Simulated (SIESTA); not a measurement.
## CuO (Tenorite) under changes of volume

One of the cells (10.135 Å³/atom); the others are scaled copies at fixed shape and fractional positions:

```
Cu O
1.0
     2.34185   -1.71130    0.00000
     2.34185    1.71130    0.00000
    -0.85003    0.00000    5.05787
Cu O
2 2
Cartesian
  0.7459 -0.8557 2.5289
  1.1709 0.8557 0.0000
  1.7043 0.2793 3.7934
  2.1293 -0.2793 1.2645
```

```yaml
Program: SIESTA 5.4.2
Functional: vdW-DF-cx
Potentials_or_basis: PseudoDojo 0.4 standard (PBE files)
Basis: DZP (energy shift 0.003 Ry; two zetas on semicore shells)
Grid_cutoff: 800 Ry
Energy_shift: 0.003 Ry
k_mesh: 10 × 10 × 5
Occupations: fermi-dirac, width 0.05 eV
Spin: no spin polarisation
```

```tsv
volume (Å³/atom)	energy over the lowest point (meV/atom)	pressure (GPa)	largest force (eV/Å)
9.527	26.48	13.8	0.081
9.730	?	?	?
9.932	3.48	4.8	0.072
10.135	0.00	0.9	0.138
10.338	1.05	-2.4	0.200
10.540	6.10	-5.4	0.257
10.743	14.80	-8.2	0.307
```

Q: What does the run at 9.730 Å³/atom give?

A: Energy over the lowest point 12.13 meV/atom; pressure 9.1 GPa; largest force 0.002 eV/Å.

Worked out: A Birch-Murnaghan fit of order 3 (a polynomial in V^(-2/3)) to the other rows has its minimum at 10.19 Å³/atom with B0 = V·E''(V) = 175 GPa and B' = 5.0 at fixed shape and positions, which overstates the stiffness. It gives 12.08 meV/atom at 9.730 Å³/atom, against the run's 12.13, and -dE/dV = 9.0 GPa, against 9.1.

Energies are extrapolated to zero smearing.

Caveats: short orbitals over semicore shells can move pressures by several GPa; the potentials were made for another functional, which shifts forces and pressure; the basis of atomic orbitals isn't converged, which shifts pressures, moduli and gaps; the run has no spin polarisation.

Timing: 7 timed runs behind this (vdW-DF-cx single point; inputs of 4 atoms) took 66 to 72 s of wall time each (median 69 s), on one thread of Arm Neoverse V2. Launch command of the longest: `siesta < CuO.fdf > CuO.out 2>&1`. The hosts were shared with other jobs.
